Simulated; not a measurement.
# Ir: a line through an energy map

Aim: follow the energy of Ir (Fm-3m, No. 225; 1 atom in the cell) along one coordinate, volume per atom, with the other held at c/a of the conventional cell = 0.793.

Computed with an electronic-structure code (DFT LDA, scalar-relativistic, plane waves, PAW, unless a step's input says otherwise).

26 further runs of the same task are left out: 26 set aside as unsound or not needed.

**What is known from experiment.**

Iridium (fcc metal, Fm-3m): electronic spectra and dielectric response

Iridium is a face-centred cubic metal held together largely by a broad, partly filled 5d band that crosses the Fermi level, so its low-energy optical response joins free-carrier and interband parts. Reflectivity of a sputtered polycrystalline film on oxidised silicon at room temperature, analysed by Kramers–Kronig transformation and Drude–Lorentz fitting, gives a bound-charge dielectric constant at zero frequency of 48 ± 10 [3]. This excludes the Drude term and corresponds to the interband part of a calculated response. Because the crystal is cubic, the film gives the same optical information as a single crystal [3]. The interband absorption peaks include those at 1.0, 1.9, 3.1 and 4.2 eV; they are assigned to transitions from occupied to empty 5d bands with the help of a calculated density of states [3].

Valence-band photoemission on iridium powder places the d-band centre at −3.99 eV relative to the Fermi level [4]. The spectrum samples occupied states only, so a centre taken over the whole d band would lie higher.

The empty 5d states appear at the L₃ edge. The fitted white-line maximum of a powder at room temperature is at 11218.1 ± 0.1 eV [1], while the first derivative for a metal foil gives a threshold of 11215.8 eV [2]. The two mark different points of the edge and need not coincide.

For the metallic component of the 4f₇/₂ and 4f₅/₂ core levels, photoemission gives about 61.0 and 64.0 eV in an anodised Ir(Ni) film on glassy carbon [5], and 60.8 and 63.8 eV in a partly oxidised film grown by atomic layer deposition on NiO/Ni/ZrO₂/n-Si [6]. The spin-orbit splitting is 3.0 eV in both.

Sources

[1] "Spin-Orbit Coupling in Iridium-Based 5d Compounds Probed by X-ray Absorption Spectroscopy" (2012, arXiv:1205.6540)
[2] "Iridium Single Atoms to Nanoparticles: Nurturing the Local Synergy with Cobalt‐Oxide Supported Palladium Nanoparticles for Oxygen Reduction Reaction" (2024, doi:10.1002/advs.202404076)
[3] "Dielectric constants of Ir, Ru, Pt, and IrO2: Contributions from bound charges" (2006, arXiv:cond-mat/0607027)
[4] "Sub-10-nm-sized Au@AuxIr1−x metal-core/alloy-shell nanoparticles as highly durable catalysts for acidic water splitting" (2024, doi:10.1093/nsr/nwae056)
[5] "Oxygen Evolution Reaction at IrO2/Ir(Ni) Film Electrodes Prepared by Galvanic Replacement and Anodization: Effect of Precursor Ni Film Thickness" (2019, doi:10.3390/molecules24112095)
[6] "Atomically dispersed iridium catalysts on silicon photoanode for efficient photoelectrochemical water splitting" (2023, doi:10.1038/s41467-023-36335-0)

The runs below aren't set against these values.

**1. The system as given**

The structure is cubic, space group Fm-3m (No. 225). Conventional cell: a = 3.811 Å, b = 3.811 Å, c = 3.811 Å, α = 90.00°, β = 90.00°, γ = 90.00°. Around Ir (site symmetry m-3m) lie 12 Ir at 2.69 Å.

Structure file:

```
CELL_PARAMETERS angstrom
0.00000 1.90540 1.90540
1.90540 0.00000 1.90540
1.90540 1.90540 0.00000
ATOMIC_POSITIONS crystal
Ir 0.00000 0.00000 0.00000
```

This cell was relaxed beforehand with the same method: volume 13.84 Å³/atom, gap on the mesh none (metal).

**2. Plan of the line**

The energy is mapped over volume and the cell's shape.

- volume per atom: 7 values from 12.729 to 14.942 Å³
- c/a of the conventional cell: 9 values from 0.629 to 1.167

Nothing else is relaxed (symmetry fixes all fractional coordinates). Energies count from the relaxed crystal. Points are written as (first, second).

**3. Point (12.729 Å³, 0.793)**

File input.yaml:

```yaml
crystal:
  lattice:
    - [0.0, 2.0019836597, 1.5879734389]
    - [2.0019836597, 0.0, 1.5879734389]
    - [2.0019836597, 2.0019836597, 0.0]
  atoms:
    - { symbol: Ir, position: [0.0, 0.0, 0.0] }
basis:
  ecutwfc: 420
kpoints:
  mp_grid: { grid: [22, 22, 22] }
hamiltonian:
  xc: lda
scf:
  occupations: { method: gaussian, width: 0.15 }
output:
  forces: true
  stress: true
  eigenvalues: true
```

Started as:

```console
$ dft run input.yaml --threads 1 --pin off --max-ram 2048MiB --backend cpu --events-out ev --progress --plain --runs-dir out
```

Output (excerpt; [...] marks lines left out):

```text
Warning: RAYON_NUM_THREADS=1 ignored (pool sized by the plan → 1); use --threads N
[...]
Pseudopotentials: kind: paw
Pseudopotential: Ir, paw, valence charge 17, recommended cutoff 420 eV (normal), Ir.paw
Functional definition: SPW92
[...]
Crystal: 1 atoms, lattice volume = 12.729 Å³
Basis set: ecut = 420 eV, 241 PW (Γ)
Bands: 13, of which v1, the nominal top of the filled ones, is band 9 counted from 1 (8 counted from 0)
Symmetry: 16 space group operations
Space group: I4/mmm (ITA 139), of the structure as read, at distance tolerance 2.3e-5 Å
k-points: 834 of 10648
[...]
SCF iter   1: F=—  HF=-11662.720509 eV  |F-HF|=—  |Δ(HF+E_count)|=         —  Δρ=1.39e-2  dr2=7.24e-3  ethr=1.77e-3  ⟨swp⟩=5.0  Hψ=53578  notcnv=0
[...]
SCF iter   6: F=-11662.718119 eV  HF=-11662.718119 eV  |F-HF|=1.88e-9  |Δ(HF+E_count)|=   1.64e-9  Δρ=6.46e-6  dr2=2.64e-9  ethr=1.67e-10  ⟨swp⟩=2.8  Hψ=39625  notcnv=0
[...]
SCF converged after 6 iterations
Free energy (F): -11662.718119 eV
[...]
E sigma→0 (E₀):  -11662.711754 eV
Entropy (-TS):   -0.012729 eV (-12.729 meV/atom)
Fermi energy:    28.855257 eV
[...]
--- Forces (eV/Å), atoms counted from 1 ---
  atom   1  Ir    -0.00000000     0.00000000    -0.00000000
[...]
--- Stress (GPa, compression-positive) ---
       29.705375       0.000000       0.000000
        0.000000      29.705375       0.000000
        0.000000       0.000000      96.385283
  P = ⅓ Tr σ = 51.9320 GPa (519.320 kbar)
--- Band table (eV; the first three rows and the last of 834) ---
  k-point 0: bands = ["-64.0977", "-20.4423", "-20.4423", "-20.2606", "16.7705", "24.0540", "24.0540", "25.3638", "26.8327", "28.7830", "43.4075", "45.8404", "45.8404"]
[...]
```

Wall time 6.6 s (1 thread of AMD EPYC 7R43 (Zen 3), shared host); peak memory 0.47 GiB.

On the map this point reads 678 meV/atom.

**4. The run at (13.098 Å³, 0.793)**

File input.yaml:

```yaml
crystal:
  lattice:
    - [0.0, 2.0211447986, 1.6031720542]
    - [2.0211447986, 0.0, 1.6031720542]
    - [2.0211447986, 2.0211447986, 0.0]
  atoms:
    - { symbol: Ir, position: [0.0, 0.0, 0.0] }
basis:
  ecutwfc: 420
kpoints:
  mp_grid: { grid: [22, 22, 22] }
hamiltonian:
  xc: lda
scf:
  occupations: { method: gaussian, width: 0.15 }
output:
  forces: true
  stress: true
  eigenvalues: true
  write_density: true
  write_potential: true
  elf: true
  volumetric_format: npy
```

Started as:

```console
$ dft run input.yaml --threads 1 --pin off --max-ram 2048MiB --backend cpu --events-out ev --progress --plain --runs-dir out
```

Output (excerpt; [...] marks lines left out):

```text
Warning: RAYON_NUM_THREADS=1 ignored (pool sized by the plan → 1); use --threads N
[...]
Pseudopotentials: kind: paw
Pseudopotential: Ir, paw, valence charge 17, recommended cutoff 420 eV (normal), Ir.paw
Functional definition: SPW92
[...]
Crystal: 1 atoms, lattice volume = 13.098 Å³
Basis set: ecut = 420 eV, 257 PW (Γ)
Bands: 13, of which v1, the nominal top of the filled ones, is band 9 counted from 1 (8 counted from 0)
Symmetry: 16 space group operations
Space group: I4/mmm (ITA 139), of the structure as read, at distance tolerance 2.4e-5 Å
k-points: 834 of 10648
[...]
SCF iter   1: F=—  HF=-11662.820715 eV  |F-HF|=—  |Δ(HF+E_count)|=         —  Δρ=1.39e-2  dr2=7.47e-3  ethr=1.77e-3  ⟨swp⟩=5.0  Hψ=53118  notcnv=0
[...]
SCF iter   6: F=-11662.818241 eV  HF=-11662.818241 eV  |F-HF|=2.10e-9  |Δ(HF+E_count)|=   2.28e-9  Δρ=6.76e-6  dr2=2.98e-9  ethr=1.93e-10  ⟨swp⟩=5.6  Hψ=56208  notcnv=0
[...]
SCF converged after 6 iterations
Free energy (F): -11662.818241 eV
[...]
E sigma→0 (E₀):  -11662.811462 eV
Entropy (-TS):   -0.013558 eV (-13.558 meV/atom)
Fermi energy:    27.855061 eV
[...]
--- Forces (eV/Å), atoms counted from 1 ---
  atom   1  Ir    -0.00000000     0.00000000     0.00000000
[...]
--- Stress (GPa, compression-positive) ---
       14.725373       0.000000       0.000000
        0.000000      14.725373       0.000000
        0.000000       0.000000      76.865353
  P = ⅓ Tr σ = 35.4387 GPa (354.387 kbar)
--- Band table (eV; the first three rows and the last of 834) ---
  k-point 0: bands = ["-65.0106", "-21.3927", "-21.3927", "-21.2139", "16.0774", "23.2523", "23.2523", "24.5069", "25.9296", "27.7952", "42.4901", "44.8674", "44.8674"]
[...]
```

It took 9.5 s on 1 thread of AMD EPYC 7R43 (Zen 3), shared host; peak memory 0.44 GiB.

Axes a, b and c in the maps are those of this run's conventional cell (a, b, c = 2.858, 2.858, 3.206 Å).

Density in a lattice plane of the grid's cell (edges 2.86 and 3.21 Å, at 0.000 of the third edge), which holds Ir.

Ten even steps from ' ' (0.25 e/Å³) to '@' (9.03 e/Å³):
```
@@@@@@%%**--::..              ..::--**%%@@@@
@@%%%%**==--..                  ..--==**%%%%
####**==--::..                  ..::--==**##
====--::....                      ....::--==
::......                              ......
                                            
                                            
                                            
                                            
                                            
                                            
                                            
                                            
                                            
::......                              ......
====--::....                      ....::--==
####**==--::..                  ..::--==**##
@@%%%%**==--..                  ..--==**%%%%
@@@@@@%%**--::..              ..::--**%%@@@@
@@@@@@%%**==::..              ..::==**%%@@@@
```
Columns run along the first of these edges and rows up along the second, over one cell in 22 and 20 even steps from the bottom left corner. Atoms in the plane (fractional): Ir at (0.00, 0.00).

ELF in the same plane.

Values, 12 rows by 10 columns:
```
0.52 0.62 0.60 0.37 0.28 0.32 0.28 0.37 0.60 0.62
0.69 0.64 0.46 0.28 0.27 0.31 0.27 0.28 0.46 0.64
0.57 0.47 0.31 0.26 0.29 0.30 0.29 0.26 0.31 0.47
0.33 0.30 0.27 0.28 0.30 0.31 0.30 0.28 0.27 0.30
0.23 0.23 0.25 0.28 0.31 0.32 0.31 0.28 0.25 0.23
0.18 0.19 0.23 0.27 0.31 0.33 0.31 0.27 0.23 0.19
0.23 0.23 0.25 0.28 0.31 0.32 0.31 0.28 0.25 0.23
0.33 0.30 0.27 0.28 0.30 0.31 0.30 0.28 0.27 0.30
0.57 0.47 0.31 0.26 0.29 0.30 0.29 0.26 0.31 0.47
0.69 0.64 0.46 0.28 0.27 0.31 0.27 0.28 0.46 0.64
0.52 0.62 0.60 0.37 0.28 0.32 0.28 0.37 0.60 0.62
0.28 0.54 0.66 0.44 0.29 0.33 0.29 0.44 0.66 0.54
```
Columns run along the first of these edges and rows up along the second, over one cell in 10 and 12 even steps from the bottom left corner. Atoms in the plane (fractional): Ir at (0.00, 0.00).

Both are smooth fields of the valence electrons: close to the nuclei they are not physical.

Energy on the map's scale: 578 meV/atom.

**5. Grid point (13.835 Å³, 0.793)**

File input.yaml:

```yaml
crystal:
  lattice:
    - [0.0, 2.0583838469, 1.6327100674]
    - [2.0583838469, 0.0, 1.6327100674]
    - [2.0583838469, 2.0583838469, 0.0]
  atoms:
    - { symbol: Ir, position: [0.0, 0.0, 0.0] }
basis:
  ecutwfc: 420
kpoints:
  mp_grid: { grid: [22, 22, 22] }
hamiltonian:
  xc: lda
scf:
  occupations: { method: gaussian, width: 0.15 }
output:
  forces: true
  stress: true
  eigenvalues: true
```

Started as:

```console
$ dft run input.yaml --threads 1 --pin off --max-ram 2048MiB --backend cpu --events-out ev --progress --plain --runs-dir out
```

Output (excerpt; [...] marks lines left out):

```text
Warning: RAYON_NUM_THREADS=1 ignored (pool sized by the plan → 1); use --threads N
[...]
Pseudopotentials: kind: paw
Pseudopotential: Ir, paw, valence charge 17, recommended cutoff 420 eV (normal), Ir.paw
Functional definition: SPW92
[...]
Crystal: 1 atoms, lattice volume = 13.835 Å³
Basis set: ecut = 420 eV, 273 PW (Γ)
Bands: 13, of which v1, the nominal top of the filled ones, is band 9 counted from 1 (8 counted from 0)
Symmetry: 16 space group operations
Space group: I4/mmm (ITA 139), of the structure as read, at distance tolerance 2.4e-5 Å
k-points: 834 of 10648
[...]
SCF iter   1: F=—  HF=-11662.920385 eV  |F-HF|=—  |Δ(HF+E_count)|=         —  Δρ=1.36e-2  dr2=7.56e-3  ethr=1.77e-3  ⟨swp⟩=5.0  Hψ=52829  notcnv=0
[...]
SCF iter   6: F=-11662.917916 eV  HF=-11662.917916 eV  |F-HF|=1.66e-9  |Δ(HF+E_count)|=   4.93e-9  Δρ=6.60e-6  dr2=2.61e-9  ethr=2.09e-10  ⟨swp⟩=2.7  Hψ=37654  notcnv=0
[...]
SCF converged after 6 iterations
Free energy (F): -11662.917916 eV
[...]
E sigma→0 (E₀):  -11662.910258 eV
Entropy (-TS):   -0.015315 eV (-15.315 meV/atom)
Fermi energy:    26.011496 eV
[...]
--- Forces (eV/Å), atoms counted from 1 ---
  atom   1  Ir     0.00000000     0.00000000    -0.00000000
[...]
--- Stress (GPa, compression-positive) ---
       -8.791269       0.000000       0.000000
        0.000000      -8.791269      -0.000000
        0.000000       0.000000      45.252834
  P = ⅓ Tr σ = 9.2234 GPa (92.234 kbar)
--- Band table (eV; the first three rows and the last of 834) ---
  k-point 0: bands = ["-66.6983", "-23.1416", "-23.1416", "-22.9693", "14.8126", "21.7689", "21.7689", "22.9232", "24.2599", "25.9715", "40.7827", "43.0561", "43.0561"]
[...]
```

It took 6.5 s on 1 thread of AMD EPYC 7R43 (Zen 3), shared host; peak memory 0.47 GiB.

That is 478 meV/atom from the zero.

**6. The run at (14.573 Å³, 0.793)**

Changes to input.yaml since step 5:

```diff
@@ -2,5 +2,5 @@
   lattice:
-    - [0.0, 2.0583838469, 1.6327100674]
-    - [2.0583838469, 0.0, 1.6327100674]
-    - [2.0583838469, 2.0583838469, 0.0]
+    - [0.0, 2.0943314827, 1.6612237321]
+    - [2.0943314827, 0.0, 1.6612237321]
+    - [2.0943314827, 2.0943314827, 0.0]
   atoms:
```

Started as:

```console
$ dft run input.yaml --threads 1 --pin off --max-ram 2048MiB --backend cpu --events-out ev --progress --plain --runs-dir out
```

Output (excerpt; [...] marks lines left out):

```text
Warning: RAYON_NUM_THREADS=1 ignored (pool sized by the plan → 1); use --threads N
[...]
Pseudopotentials: kind: paw
Pseudopotential: Ir, paw, valence charge 17, recommended cutoff 420 eV (normal), Ir.paw
Functional definition: SPW92
[...]
Crystal: 1 atoms, lattice volume = 14.573 Å³
Basis set: ecut = 420 eV, 289 PW (Γ)
Bands: 13, of which v1, the nominal top of the filled ones, is band 9 counted from 1 (8 counted from 0)
Symmetry: 16 space group operations
Space group: I4/mmm (ITA 139), of the structure as read, at distance tolerance 2.4e-5 Å
k-points: 834 of 10648
[...]
SCF iter   1: F=—  HF=-11662.916257 eV  |F-HF|=—  |Δ(HF+E_count)|=         —  Δρ=1.35e-2  dr2=7.79e-3  ethr=1.77e-3  ⟨swp⟩=5.0  Hψ=52639  notcnv=0
[...]
SCF iter   6: F=-11662.913840 eV  HF=-11662.913840 eV  |F-HF|=1.53e-10  |Δ(HF+E_count)|=   1.87e-9  Δρ=5.58e-6  dr2=1.15e-9  ethr=2.52e-10  ⟨swp⟩=2.7  Hψ=39253  notcnv=0
[...]
SCF converged after 6 iterations
Free energy (F): -11662.913840 eV
[...]
E sigma→0 (E₀):  -11662.905242 eV
Entropy (-TS):   -0.017195 eV (-17.195 meV/atom)
Fermi energy:    24.349624 eV
[...]
--- Forces (eV/Å), atoms counted from 1 ---
  atom   1  Ir     0.00000000     0.00000000     0.00000000
[...]
--- Stress (GPa, compression-positive) ---
      -25.692417       0.000000       0.000000
        0.000000     -25.692417       0.000000
        0.000000       0.000000      21.401731
  P = ⅓ Tr σ = -9.9944 GPa (-99.944 kbar)
--- Band table (eV; the first three rows and the last of 834) ---
  k-point 0: bands = ["-68.2240", "-24.7145", "-24.7145", "-24.5494", "13.6857", "20.4250", "20.4250", "21.4910", "22.7490", "24.3245", "39.2235", "41.4012", "41.4012"]
[...]
```

Wall time 7.3 s (1 thread of AMD EPYC 7R43 (Zen 3), shared host); peak memory 0.48 GiB.

That is 482 meV/atom from the zero.

**7. Changed: eigensolver.kind davidson, n_extra_bands 8**

Changes to input.yaml since step 6:

```diff
@@ -15,5 +15,7 @@
   occupations: { method: gaussian, width: 0.15 }
+  eigensolver: { kind: davidson }
+  n_extra_bands: 8
 output:
   forces: true
+  eigenvalues: true
   stress: true
-  eigenvalues: true
```

Started as:

```console
$ dft run input.yaml --threads 1 --pin off --max-ram 2048MiB --backend cpu --events-out ev --progress --plain --runs-dir out
```

Output (excerpt; [...] marks lines left out):

```text
Warning: RAYON_NUM_THREADS=1 ignored (pool sized by the plan → 1); use --threads N
scf.n_extra_bands = 8 over 9 filled bands (N_el = 17.0): the run solves 17 bands
[...]
Pseudopotentials: kind: paw
Pseudopotential: Ir, paw, valence charge 17, recommended cutoff 420 eV (normal), Ir.paw
Functional definition: SPW92
[...]
Crystal: 1 atoms, lattice volume = 14.573 Å³
Basis set: ecut = 420 eV, 289 PW (Γ)
Bands: 17, of which v1, the nominal top of the filled ones, is band 9 counted from 1 (8 counted from 0)
Symmetry: 16 space group operations
Space group: I4/mmm (ITA 139), of the structure as read, at distance tolerance 2.4e-5 Å
k-points: 834 of 10648
[...]
SCF iter   1: F=—  HF=-11662.916179 eV  |F-HF|=—  |Δ(HF+E_count)|=         —  Δρ=1.35e-2  dr2=7.79e-3  ethr=1.77e-3  ⟨swp⟩=6.6  Hψ=61986  notcnv=0
[...]
SCF iter   6: F=-11662.913840 eV  HF=-11662.913840 eV  |F-HF|=2.36e-11  |Δ(HF+E_count)|=   1.27e-8  Δρ=2.42e-6  dr2=2.31e-10  ethr=2.48e-10  ⟨swp⟩=2.7  Hψ=22527  notcnv=0  defer=1
the search or the solves at the SCF's close seem to have found levels that the self-consistency loop had missed (the run counts 1). By its estimate they hold under 1e-12 electrons; where the run keeps them, the occupations were computed again with them
[...]
SCF converged after 6 iterations
Free energy (F): -11662.913840 eV
[...]
E sigma→0 (E₀):  -11662.905243 eV
Entropy (-TS):   -0.017195 eV (-17.195 meV/atom)
Fermi energy:    24.349622 eV
[...]
--- Forces (eV/Å), atoms counted from 1 ---
  atom   1  Ir     0.00000000     0.00000000    -0.00000000
[...]
--- Stress (GPa, compression-positive) ---
      -25.692423       0.000000       0.000000
        0.000000     -25.692423      -0.000000
        0.000000      -0.000000      21.401688
  P = ⅓ Tr σ = -9.9944 GPa (-99.944 kbar)
--- Band table (eV; the first three rows and the last of 834) ---
  k-point 0: bands = ["-68.2240", "-24.7145", "-24.7145", "-24.5494", "13.6857", "20.4250", "20.4250", "21.4910", "22.7490", "24.3245", "39.2235", "41.4012", "41.4012", "49.5801", "50.7269", "53.4131", "55.8397"]
[...]
```

It took 14 s on 1 thread of AMD EPYC 7R43 (Zen 3), shared host; peak memory 0.46 GiB.

| run | ending | energy change | pressure (GPa) | gap (eV) | force (eV/Å) | cycles | time |
| --- | --- | --- | --- | --- | --- | --- | --- |
| step 6 | converged | 0 | -10.0 | 0.00 | 0.00 | 6 | 7.3 s |
| variant | converged | 0.0 meV/atom | -10.0 | 0.00 | 0.00 | 6 | 14 s |

Energy and cycle count are those of the reference, so the change (solver and band count) left the result and the number of cycles as they were. Cost: 14 s against 7.3 s.

**8. Grid point (14.942 Å³, 0.793)**

Changes to input.yaml since step 6:

```diff
@@ -2,5 +2,5 @@
   lattice:
-    - [0.0, 2.0943314827, 1.6612237321]
-    - [2.0943314827, 0.0, 1.6612237321]
-    - [2.0943314827, 2.0943314827, 0.0]
+    - [0.0, 2.1118610658, 1.6751281974]
+    - [2.1118610658, 0.0, 1.6751281974]
+    - [2.1118610658, 2.1118610658, 0.0]
   atoms:
```

Started as:

```console
$ dft run input.yaml --threads 1 --pin off --max-ram 2048MiB --backend cpu --events-out ev --progress --plain --runs-dir out
```

Output (excerpt; [...] marks lines left out):

```text
Warning: RAYON_NUM_THREADS=1 ignored (pool sized by the plan → 1); use --threads N
[...]
Pseudopotentials: kind: paw
Pseudopotential: Ir, paw, valence charge 17, recommended cutoff 420 eV (normal), Ir.paw
Functional definition: SPW92
[...]
Crystal: 1 atoms, lattice volume = 14.942 Å³
Basis set: ecut = 420 eV, 305 PW (Γ)
Bands: 13, of which v1, the nominal top of the filled ones, is band 9 counted from 1 (8 counted from 0)
Symmetry: 16 space group operations
Space group: I4/mmm (ITA 139), of the structure as read, at distance tolerance 2.5e-5 Å
k-points: 834 of 10648
[...]
SCF iter   1: F=—  HF=-11662.884340 eV  |F-HF|=—  |Δ(HF+E_count)|=         —  Δρ=1.34e-2  dr2=7.98e-3  ethr=1.77e-3  ⟨swp⟩=5.0  Hψ=52418  notcnv=0
[...]
SCF iter   6: F=-11662.881874 eV  HF=-11662.881874 eV  |F-HF|=7.64e-10  |Δ(HF+E_count)|=   1.13e-8  Δρ=5.32e-6  dr2=1.52e-9  ethr=3.10e-10  ⟨swp⟩=2.7  Hψ=39110  notcnv=0
[...]
SCF converged after 6 iterations
Free energy (F): -11662.881874 eV
[...]
E sigma→0 (E₀):  -11662.872786 eV
Entropy (-TS):   -0.018178 eV (-18.178 meV/atom)
Fermi energy:    23.578598 eV
[...]
--- Forces (eV/Å), atoms counted from 1 ---
  atom   1  Ir    -0.00000000     0.00000000     0.00000000
[...]
--- Stress (GPa, compression-positive) ---
      -32.228715       0.000000      -0.000000
        0.000000     -32.228715      -0.000000
       -0.000000      -0.000000      11.766607
  P = ⅓ Tr σ = -17.5636 GPa (-175.636 kbar)
--- Band table (eV; the first three rows and the last of 834) ---
  k-point 0: bands = ["-68.9329", "-25.4430", "-25.4430", "-25.2817", "13.1669", "19.7993", "19.7993", "20.8250", "22.0462", "23.5595", "38.4931", "40.6256", "40.6256"]
[...]
```

Run time: 6.9 s. Hardware: 1 thread of AMD EPYC 7R43 (Zen 3), shared host; peak memory 0.48 GiB.

On the map this point reads 514 meV/atom.

**9. Results**

| volume per atom (Å³) | step | energy (meV/atom) | slope (meV/atom per Å³) | pressure (GPa) |
| --- | --- | --- | --- | --- |
| 12.729 | 3 | 678 | −324 | 52 |
| 13.098 | 4 | 578 | −221 | 35 |
| 13.466 | – | 513 | −133 | 21 |
| 13.835 | 5 | 478 | −58 | 9 |
| 14.204 | – | 469 | 7 | −1 |
| 14.573 | 6 | 482 | 62 | −10 |
| 14.942 | 8 | 514 | 110 | −18 |

Energies count from the relaxed crystal. Rows without a step come from runs not printed here or follow by symmetry. Slopes come from the forces (and the stress, where the cell changes), not from differences of energies.

| run | outcome |
| --- | --- |
| step 7, run with eigensolver.kind davidson, n_extra_bands 8 (against step 6) | 0.0 meV/atom |

In words: The lowest point of the line is at 14.204 Å³, 469 meV/atom from the zero. A fit to energies and slopes at the lowest point and its two neighbours puts the minimum at 14.1618 Å³, with a curvature of about 160 meV/atom per (Å³)². V·d²E/dV² there is about 370 GPa, a bulk modulus under this line's constraint. The highest point computed, at 12.729 Å³, lies 209 meV/atom above the lowest. This is one cut through a surface in two coordinates; the map's lowest point lies off it. Spin-orbit coupling is left out for Ir.
